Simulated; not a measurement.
TaBiO₄, one structure, two calculations

Cell: a COD entry, ions relaxed with PBE at fixed cell.

Space group Pnna (No. 52); a = 5.6384, b = 11.7730, c = 4.9608 Å.

```csv
site,Wyckoff,site symmetry,x,y,z
Ta,4d,2..,0.3622,0.2500,0.2500
Bi,4c,..2,0.2500,0.0000,0.7294
O9,8e,1,0.5845,0.9017,0.5847
O17,8e,1,0.1402,0.3073,0.5058
```

One atom of each set is listed.

First run. Level of theory: DFT, PBE, plane waves and PAW, scalar-relativistic, 420 eV cutoff, Γ-centred 4×2×5 k-points, Fermi–Dirac smearing 0.02 eV.

| site | V_zz (10²¹ V/m²) | η |
| --- | --- | --- |
| Ta | -7.51 | 0.27 |
| Bi | -39.7 | 0.17 |
| O9 | 5.41 | 0.95 |
| O17 | 1.27 | 1.00 |

Second run. The same atoms and settings, except that the functional is r2SCAN and the cutoff is 500 eV.

Problem. Given the first result, estimate the second.

Solution. 

```csv
site,V_zz,η,change of V_zz
Ta,-7.48,0.26,+0.03
Bi,-43.2,0.20,-3.47
O9,5.46,0.96,+0.05
O17,1.32,0.99,+0.05
```

The largest change of V_zz is on Bi, from -39.7 to -43.2. In per cent, |V_zz| changes by 0 on Ta, +9 on Bi, +1 to +3 on O (all sites that start above 0.5).

Spin–orbit coupling is left out, which by the program's warning shifts gradients at and beside heavy atoms such as Bi by some per cent, and by up to a factor of two. With these PAW files V_zz is typically within 2 to 3 % of all-electron values, but misses above 10 % occur on Ta.
For the first run: At this cell the principal stresses reach 5 GPa in size with PBE, which can matter for small gradients.
For the second run: The largest force is 0.4 eV/Å, so the atoms aren't at the calculated equilibrium and relaxing them would move these values.

Of two timed runs behind this (inputs of 24 atoms), the shorter took 3 min of wall time and the longer 6.3 min, on one thread of Arm Neoverse V1. Launch command: `dft run input.yaml --threads 1 --pin off --max-ram 3072MiB --backend cpu --events-out ev --progress --plain --runs-dir out`. The hosts were shared, so the times are rough. The program was a development build.
